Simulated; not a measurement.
## Defect calculation, host SiC

The calculation used DFT PBE, scalar-relativistic, plane waves, PAW. Run with 420 eV cutoff, 2×2×2 k-mesh, shifted by half a step, Gaussian smearing of 0.01 eV, collinear spin in charge +1, -1 alone.

Host crystal, relaxed:

```yaml
crystal:
  lattice:
    - [0.00000, 2.18986, 2.18986]
    - [2.18986, 0.00000, 2.18986]
    - [2.18986, 2.18986, 0.00000]
  atoms:
    - { symbol: Si, position: [0.25000, 0.25000, 0.25000] }
    - { symbol: C, position: [0.00000, 0.00000, 0.00000] }
```

Supercell of 32 atoms, rows in host cell vectors: 1 1 -3; 1 1 1; 1 -3 1. Atoms relax at the host's cell from a start displaced at random by 0.05 Å near the defect, so other minima may exist. The cell is small, so energies carry finite-size errors of tenths of an eV. The host's Kohn–Sham gap is 1.37 eV. Atoms are taken from and returned to the elements' standard states. Charged cells are corrected for image charges with the computed static dielectric tensor (mean 10.4) and aligned with the host's potential at far atoms (alignment terms reach 1.24 eV; the program doubts the alignment in some charges, where it is up to 1.24 eV). No band-filling term is added, and the Fermi level counts from the host's valence band top.

Spin-orbit coupling is left out, which matters for the bands and energies of heavy elements.

The defect is a foreign atom on a C site at (0.000, 0.000, 0.000) of the host cell.

```tsv
charge	E_f at the valence band top (eV)	over the neutral state (eV)	moment (μB)	largest move (Å)	atoms near the site
+1	9.02	-0.67	0.50	0.46	3 Si at 2.35 Å, 1 Si at 2.37 Å
0	9.69	0.00	0.00	0.43	4 Si at 2.33 Å
-1	11.38	1.69	0.50	0.44	4 Si at 2.34 Å
```

Among the charges computed the stable one is +1 at the valence band top, changing to 0 at 0.67 eV. In charge -1 the extra carrier would gain by moving to a band edge of the host, so it isn't bound in the gap. In charge +1, -1 the cell has partly filled bands: a level of the defect may be part filled, the carrier may sit in the host's bands, or levels may cross between the k points, so transitions that involve it are doubtful. Without the alignment that the program doubts, the level (+1/0) would lie at 1.67 eV, outside the gap, so these runs don't decide whether the defect changes charge there. Fractional moments come from partly filled bands of the small cell.

Q: Which element is it? Judge by the nearest distance in charge 0 and covalent radii.
A. B
B. Ta
C. Pb
D. Ca
E. Sr

A: C. The nearest neighbour is Si at 2.33 Å, and the summed covalent radii with Si are 1.95 Å for B, 2.87 Å for Ca, 2.57 Å for Pb, 3.06 Å for Sr, 2.81 Å for Ta, so Pb fits best. Bonds can miss such sums by a tenth of an ångström or more.

Timing: 7 of the runs behind this needed 1.4 to 52 s of wall time each (median 3.5 s), on 1 to 4 threads of Arm Neoverse V1 or Intel Xeon 6975P-C (Granite Rapids), where recorded. Of these: PBE single point, 2.5 s on 4 threads; PBE relaxation (3 runs), 21 to 52 s each on 4 threads. Launch command of the longest: `dft run input.yaml --threads 4 --pin off --max-ram 10240MiB --backend cpu --events-out ev --progress --plain --runs-dir out`. This isn't a like-for-like benchmark. Some machines were shared with other jobs. The program was a development build.
